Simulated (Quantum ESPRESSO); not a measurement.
# CuAu (R-3m) in Quantum ESPRESSO: notebook

One crystal, CuAu, is run at these levels: PBEsol; tasks: band structure.

Everything below comes from runs of Quantum ESPRESSO 7.5. Logs are shortened: lines on timing, memory, paths and dates and some standing lists are left out, and cuts for length are marked.

**1. Starting point**

The structure is trigonal, space group R-3m (No. 166). The conventional cell has a = 2.886 Å, b = 2.886 Å, c = 12.769 Å, α = 90.00°, β = 90.00°, γ = 120.00°. Au (site symmetry -3m) has 6 Cu at 2.70 Å and 6 Au at 2.89 Å as nearest neighbours. Around Cu (site symmetry -3m) lie 6 Au at 2.70 Å and 6 Cu at 2.89 Å.

The cell comes from a database or a generator and needn't be the stable form of this composition.

**2. Band structure, PBEsol**

The input, pw.in:

```
&CONTROL
  calculation = 'scf'
  prefix = 'pwscf'
  outdir = './tmp'
  pseudo_dir = './pseudo'
  tprnfor = .true.
  tstress = .true.
  disk_io = 'low'
/
&SYSTEM
  ibrav = 0
  celldm(1) = 8
  nat = 2
  ntyp = 2
  ecutwfc = 56
  ecutrho = 448
  nbnd = 22
  occupations = 'smearing'
  smearing = 'fd'
  degauss = 0.00367493
/
&ELECTRONS
  conv_thr = 4d-10
  electron_maxstep = 120
  mixing_beta = 0.5
/
ATOMIC_SPECIES
Au   196.9666 au_pbesol_v1.uspp.F.UPF
Cu    63.5460 cu_pbesol_v1.2.uspp.F.UPF
CELL_PARAMETERS alat
  0.3408727780996   0.1968029901973   1.0053746347176
 -0.3408727780996   0.1968029901973   1.0053746347176
  0.0000000000000  -0.3936059803947   1.0053746347176
ATOMIC_POSITIONS crystal
Au     0.0000000000    0.0000000000    0.0000000000
Cu     0.5000000000    0.5000000000    0.5000000000
K_POINTS automatic
11 11 11 0 0 0
```

The input, pp_density.in:

```
&INPUTPP
  prefix = 'pwscf'
  outdir = './tmp'
  filplot = 'density.dat'
  plot_num = 0
/
&PLOT
  nfile = 1
  filepp(1) = 'density.dat'
  iflag = 3
  output_format = 6
  fileout = 'density.cube'
/
```

The input, pp_potential.in:

```
&INPUTPP
  prefix = 'pwscf'
  outdir = './tmp'
  filplot = 'potential.dat'
  plot_num = 11
/
&PLOT
  nfile = 1
  filepp(1) = 'potential.dat'
  iflag = 3
  output_format = 6
  fileout = 'potential.cube'
/
```

The input, bands.in:

```
&CONTROL
  calculation = 'bands'
  prefix = 'pwscf'
  outdir = './tmp'
  pseudo_dir = './pseudo'
  disk_io = 'low'
  verbosity = 'high'
/
&SYSTEM
  ibrav = 0
  celldm(1) = 8
  nat = 2
  ntyp = 2
  ecutwfc = 56
  ecutrho = 448
  nbnd = 22
  occupations = 'smearing'
  smearing = 'fd'
  degauss = 0.00367493
/
&ELECTRONS
  conv_thr = 1d-08
  electron_maxstep = 120
  mixing_beta = 0.5
  diago_full_acc = .true.
  startingwfc = 'random'
/
ATOMIC_SPECIES
Au   196.9666 au_pbesol_v1.uspp.F.UPF
Cu    63.5460 cu_pbesol_v1.2.uspp.F.UPF
CELL_PARAMETERS alat
  0.3408727780996   0.1968029901973   1.0053746347176
 -0.3408727780996   0.1968029901973   1.0053746347176
  0.0000000000000  -0.3936059803947   1.0053746347176
ATOMIC_POSITIONS crystal
Au     0.0000000000    0.0000000000    0.0000000000
Cu     0.5000000000    0.5000000000    0.5000000000
K_POINTS crystal
60
 0.0000000000  0.0000000000  0.0000000000 1
 0.0625000000  0.0000000000  0.0000000000 1
 0.1250000000  0.0000000000  0.0000000000 1
 0.1875000000  0.0000000000  0.0000000000 1
 0.2500000000  0.0000000000  0.0000000000 1
 0.3125000000  0.0000000000  0.0000000000 1
 0.3750000000  0.0000000000  0.0000000000 1
 0.4375000000  0.0000000000  0.0000000000 1
 0.5000000000  0.0000000000  0.0000000000 1
 0.5000000000  0.0384424553 -0.0384424553 1
 0.5000000000  0.0768849107 -0.0768849107 1
 0.5000000000  0.1153273660 -0.1153273660 1
 0.5000000000  0.1537698214 -0.1537698214 1
 0.5000000000  0.1922122767 -0.1922122767 1
 0.8077877233  0.5000000000  0.1922122767 1
 0.7735890874  0.5000000000  0.2264109126 1
 0.7393904514  0.5000000000  0.2606095486 1
 0.7051918155  0.5000000000  0.2948081845 1
 0.6709931796  0.5000000000  0.3290068204 1
 0.6367945437  0.5000000000  0.3632054563 1
 0.6025959078  0.5000000000  0.3974040922 1
 0.5683972718  0.5000000000  0.4316027282 1
 0.5341986359  0.5000000000  0.4658013641 1
 0.5000000000  0.5000000000  0.5000000000 1
 0.4000000000  0.4000000000  0.4000000000 1
 0.3000000000  0.3000000000  0.3000000000 1
 0.2000000000  0.2000000000  0.2000000000 1
 0.1000000000  0.1000000000  0.1000000000 1
 0.0000000000  0.0000000000  0.0000000000 1
 0.0314641944  0.0000000000 -0.0314641944 1
 0.0629283888  0.0000000000 -0.0629283888 1
 0.0943925832  0.0000000000 -0.0943925832 1
 0.1258567776  0.0000000000 -0.1258567776 1
 0.1573209720  0.0000000000 -0.1573209720 1
 0.1887851664  0.0000000000 -0.1887851664 1
 0.2202493608  0.0000000000 -0.2202493608 1
 0.2517135552  0.0000000000 -0.2517135552 1
 0.2831777496  0.0000000000 -0.2831777496 1
 0.3146419440  0.0000000000 -0.3146419440 1
 0.3461061384  0.0000000000 -0.3461061384 1
 0.6538938616  0.3461061384  0.0000000000 1
 0.6154203962  0.3845796038  0.0000000000 1
 0.5769469308  0.4230530692  0.0000000000 1
 0.5384734654  0.4615265346  0.0000000000 1
 0.5000000000  0.5000000000  0.0000000000 1
 0.6538938616  0.6538938616  0.1922122767 1
 0.6367945437  0.6367945437  0.2264109126 1
 0.6196952257  0.6196952257  0.2606095486 1
 0.6025959078  0.6025959078  0.2948081845 1
 0.5854965898  0.5854965898  0.3290068204 1
 0.5683972718  0.5683972718  0.3632054563 1
 0.5512979539  0.5512979539  0.3974040922 1
 0.5341986359  0.5341986359  0.4316027282 1
 0.5170993180  0.5170993180  0.4658013641 1
 0.5000000000  0.5000000000  0.5000000000 1
 0.5000000000  0.0000000000  0.0000000000 1
 0.5769469308  0.0865265346  0.0865265346 1
 0.6538938616  0.1730530692  0.1730530692 1
 0.7308407925  0.2595796038  0.2595796038 1
 0.8077877233  0.3461061384  0.3461061384 1
```

Potentials or basis: GBRV 1.5 PBEsol.

Command:

```
$ OMP_NUM_THREADS=1 mpirun -n 2 pw.x -nk 2 -in pw.in > pw.out
$ OMP_NUM_THREADS=1 mpirun -n 1 pp.x -in pp_density.in > pp_density.out
$ OMP_NUM_THREADS=1 mpirun -n 1 pp.x -in pp_potential.in > pp_potential.out
$ OMP_NUM_THREADS=1 mpirun -n 2 pw.x -nk 2 -in bands.in > bands.out
```

pw.out:

```text
This program is part of the open-source Quantum ESPRESSO suite
     for quantum simulation of materials; please cite
[... 13 lines left out ...]
     --------------------
     sticks:   dense  smooth     PW     G-vecs:    dense   smooth      PW
     Sum        1593     787    261                33121    11679    2267

     Using Slab Decomposition

     bravais-lattice index     =            0
     lattice parameter (alat)  =       8.0000  a.u.
     unit-cell volume          =     207.1921 (a.u.)^3
     number of atoms/cell      =            2
     number of atomic types    =            2
     number of electrons       =        30.00
     number of Kohn-Sham states=           22
     kinetic-energy cutoff     =      56.0000  Ry
     charge density cutoff     =     448.0000  Ry
     scf convergence threshold =      4.0E-10
     mixing beta               =       0.5000
     number of iterations used =            8  plain     mixing
     Exchange-correlation= SLA  PW   PSX  PSC
                           (   1   4  10   8   0   0   0)

     celldm(1)=   8.000000  celldm(2)=   0.000000  celldm(3)=   0.000000
     celldm(4)=   0.000000  celldm(5)=   0.000000  celldm(6)=   0.000000

     crystal axes: (cart. coord. in units of alat)
               a(1) = (   0.340873   0.196803   1.005375 )
               a(2) = (  -0.340873   0.196803   1.005375 )
               a(3) = (   0.000000  -0.393606   1.005375 )

     reciprocal axes: (cart. coord. in units 2 pi/alat)
               b(1) = (  1.466823  0.846871  0.331551 )
               b(2) = ( -1.466823  0.846871  0.331551 )
               b(3) = (  0.000000 -1.693741  0.331551 )

     PseudoPot. # 1 for Au read from file:
     au_pbesol_v1.uspp.F.UPF
     Pseudo is Ultrasoft + core correction, Zval = 11.0
     Generated by new atomic code, or converted to UPF format
     Using radial grid of  985 points,  7 beta functions with:
                l(1) =   0
                l(2) =   0
                l(3) =   1
                l(4) =   1
                l(5) =   2
                l(6) =   2
                l(7) =   3
     Q(r) pseudized with  6 coefficients,  rinner =    1.900   1.900   1.900
                                                       1.900   1.900   1.900
                                                       1.900

     PseudoPot. # 2 for Cu read from file:
     cu_pbesol_v1.2.uspp.F.UPF
     Pseudo is Ultrasoft + core correction, Zval = 19.0
     Generated by new atomic code, or converted to UPF format
     Using radial grid of  867 points,  6 beta functions with:
                l(1) =   0
                l(2) =   0
                l(3) =   1
                l(4) =   1
                l(5) =   2
                l(6) =   2
     Q(r) pseudized with  8 coefficients,  rinner =    1.150   1.150   1.150
                                                       1.150   1.150

     atomic species   valence    mass     pseudopotential
     Au               11.00   196.96660     Au( 1.00)
     Cu               19.00    63.54600     Cu( 1.00)

     12 Sym. Ops., with inversion, found

   Cartesian axes

     site n.     atom                  positions (alat units)
         1        Au     tau(   1) = (   0.0000000   0.0000000   0.0000000  )
         2        Cu     tau(   2) = (   0.0000000  -0.0000000   1.5080620  )

     number of k points=   146  Fermi-Dirac smearing, width (Ry)=  0.0037

     Number of k-points >= 100: set verbosity='high' to print them.

     Dense  grid:    33121 G-vectors     FFT dimensions: (  60,  60,  60)

     Smooth grid:    11679 G-vectors     FFT dimensions: (  45,  45,  45)

     Check: negative core charge=   -0.000002

     Initial potential from superposition of free atoms

     starting charge      28.9999, renormalised to      30.0000
     Starting wfcs are   22 randomized atomic wfcs

     Self-consistent Calculation

     iteration #  1     ecut=    56.00 Ry     beta= 0.50
     Davidson diagonalization with overlap
     ethr =  1.00E-02,  avg # of iterations =  5.4

     total energy              =    -517.45446287 Ry
     estimated scf accuracy    <       1.79914346 Ry

     iteration #  2     ecut=    56.00 Ry     beta= 0.50
     Davidson diagonalization with overlap
     ethr =  6.00E-03,  avg # of iterations =  2.0

     total energy              =    -517.94617846 Ry
     estimated scf accuracy    <       1.46783197 Ry

     iteration #  3     ecut=    56.00 Ry     beta= 0.50
     Davidson diagonalization with overlap
     ethr =  4.89E-03,  avg # of iterations =  1.5

     total energy              =    -518.19827056 Ry
     estimated scf accuracy    <       0.50409693 Ry

     iteration #  4     ecut=    56.00 Ry     beta= 0.50
     Davidson diagonalization with overlap
     ethr =  1.68E-03,  avg # of iterations =  2.0

     total energy              =    -518.25323308 Ry
     estimated scf accuracy    <       0.01597186 Ry

     iteration #  5     ecut=    56.00 Ry     beta= 0.50
     Davidson diagonalization with overlap
     ethr =  5.32E-05,  avg # of iterations =  3.4

     total energy              =    -518.25644136 Ry
     estimated scf accuracy    <       0.00244099 Ry

     iteration #  6     ecut=    56.00 Ry     beta= 0.50
     Davidson diagonalization with overlap
     ethr =  8.14E-06,  avg # of iterations =  3.7

     total energy              =    -518.25692436 Ry
     estimated scf accuracy    <       0.00065838 Ry

     iteration #  7     ecut=    56.00 Ry     beta= 0.50
     Davidson diagonalization with overlap
     ethr =  2.19E-06,  avg # of iterations =  3.2

     total energy              =    -518.25699955 Ry
     estimated scf accuracy    <       0.00001127 Ry

     iteration #  8     ecut=    56.00 Ry     beta= 0.50
     Davidson diagonalization with overlap
     ethr =  3.76E-08,  avg # of iterations =  4.8

     total energy              =    -518.25700932 Ry
     estimated scf accuracy    <       0.00000586 Ry

     iteration #  9     ecut=    56.00 Ry     beta= 0.50
     Davidson diagonalization with overlap
     ethr =  1.95E-08,  avg # of iterations =  1.4

     total energy              =    -518.25700994 Ry
     estimated scf accuracy    <       0.00000022 Ry

     iteration # 10     ecut=    56.00 Ry     beta= 0.50
     Davidson diagonalization with overlap
     ethr =  7.27E-10,  avg # of iterations =  3.6

     total energy              =    -518.25701004 Ry
     estimated scf accuracy    <          2.7E-09 Ry

     iteration # 11     ecut=    56.00 Ry     beta= 0.50
     Davidson diagonalization with overlap
     ethr =  9.06E-12,  avg # of iterations =  3.9

     total energy              =    -518.25701004 Ry
     estimated scf accuracy    <          3.5E-09 Ry

     iteration # 12     ecut=    56.00 Ry     beta= 0.50
     Davidson diagonalization with overlap
     ethr =  9.06E-12,  avg # of iterations =  1.8

     total energy              =    -518.25701004 Ry
     estimated scf accuracy    <          1.3E-09 Ry

     iteration # 13     ecut=    56.00 Ry     beta= 0.50
     Davidson diagonalization with overlap
     ethr =  4.25E-12,  avg # of iterations =  1.0

     End of self-consistent calculation

     Number of k-points >= 100: set verbosity='high' to print the bands.

     the Fermi energy is    14.5200 ev

!    total energy              =    -518.25701004 Ry
     estimated scf accuracy    <          1.7E-11 Ry
     smearing contrib. (-TS)   =      -0.00059071 Ry
     internal energy E=F+TS    =    -518.25641933 Ry

     The total energy is F=E-TS. E is the sum of the following terms:
     one-electron contribution =    -312.95153923 Ry
     hartree contribution      =     180.27678375 Ry
     xc contribution           =    -100.32404178 Ry
     ewald contribution        =    -285.25762207 Ry

     convergence has been achieved in  13 iterations

     Forces acting on atoms (cartesian axes, Ry/au):

     atom    1 type  1   force =    -0.00000000    0.00000000    0.00000000
     atom    2 type  2   force =     0.00000000   -0.00000000   -0.00000000

     Total force =     0.000000     Total SCF correction =     0.000000

     Computing stress (Cartesian axis) and pressure

          total   stress  (Ry/bohr**3)                   (kbar)     P=      -83.70
  -0.00060394   0.00000000  -0.00000000          -88.84        0.00       -0.00
  -0.00000000  -0.00060394  -0.00000000           -0.00      -88.84       -0.00
  -0.00000000  -0.00000000  -0.00049902           -0.00       -0.00      -73.41

=------------------------------------------------------------------------------=
   JOB DONE.
=------------------------------------------------------------------------------=
```

It took 2.8 min on 2 MPI ranks of Arm Neoverse V2, shared host; peak memory 0.4 GiB.

Results:

| Quantity | Value |
| --- | --- |
| Free energy | -7051.2458 eV |
| Pressure | -8.4 GPa |
| Band gap on the k mesh | none (metal or under the smearing width) |

Levels at the corners of the path, in eV from the Fermi level:
| point | band 13 | band 14 | band 15 | band 16 | band 17 | band 18 |
| --- | --- | --- | --- | --- | --- | --- |
| Γ | -2.16 | -1.53 | -1.53 | -0.14 | 4.56 | 14.57 |
| L | -2.06 | -1.70 | 0.06 | 0.97 | 5.42 | 6.80 |
| B1 | -1.80 | -1.69 | 2.37 | 2.61 | 3.50 | 3.93 |
| B | -1.80 | -1.69 | 2.37 | 2.61 | 3.50 | 3.93 |
| Z | -2.48 | -2.48 | -2.11 | -2.11 | 12.34 | 14.40 |
| Γ | -2.16 | -1.53 | -1.53 | -0.14 | 4.56 | 14.57 |
| X | -1.87 | -1.70 | 2.14 | 2.55 | 3.54 | 5.32 |
| Q | -1.87 | -1.70 | 2.14 | 2.55 | 3.54 | 5.32 |
| F | -1.54 | -1.39 | -1.22 | 1.13 | 2.66 | 6.25 |
| P1 | -1.73 | -1.61 | -0.14 | 0.30 | 2.69 | 7.86 |
| Z | -2.48 | -2.48 | -2.11 | -2.11 | 12.34 | 14.40 |
| L | -2.06 | -1.70 | 0.06 | 0.97 | 5.42 | 6.80 |
| P | -1.73 | -1.61 | -0.14 | 0.30 | 2.69 | 7.86 |

Caveat: spin-orbit coupling is left out, which moves the levels of the heavy elements.

[end of part 1 of 2]
